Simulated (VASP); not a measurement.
HfTe2, 3 atoms in the cell. Symmetry: P-3m1, No. 164, trigonal system. The conventional cell has a = 3.992 Å, b = 3.992 Å, c = 7.032 Å, α = 90.00°, β = 90.00°, γ = 120.00°. Hf (site symmetry -3m) has 6 Te at 2.89 Å as nearest neighbours. Te (site symmetry 3m) is surrounded by 3 Hf at 2.89 Å. The cell is a database's computed one.

```yaml
Program: VASP 6.6.1
Task: relaxation of cell and atoms
Functional: PBE
Potentials_or_basis: VASP PAW PBE potentials, release 64 (Hf_pv, Te)
Cutoff: 600 eV
k_mesh: 12 × 12 × 5
Occupations: methfessel-paxton, width 0.1 eV
Spin: no spin polarisation
Further_INCAR_settings: ALGO = Normal; EDIFF = 1e-06; IBRION = 2; EDIFFG = -0.01; NSW = 90; ISIF = 3
```

Potentials or basis: VASP PAW PBE potentials, release 64 (Hf_pv, Te).

The run is started by

```console
$ cat potpaw_PBE.64/Hf_pv/POTCAR potpaw_PBE.64/Te/POTCAR > POTCAR
$ mpirun -np 1 vasp_std > vasp.out
```

Hardware: 1 thread of Intel(R) Xeon(R) 6975P-C (Granite Rapids), with other jobs on the host.

**Question.** How long does it take, and how much memory?

**Answer.** Run time: 3.5 min on 1 thread of Intel(R) Xeon(R) 6975P-C (Granite Rapids), on a shared host, peak memory 0.34 GiB. Counts: scf iterations 39, k points 81, ion steps 5.
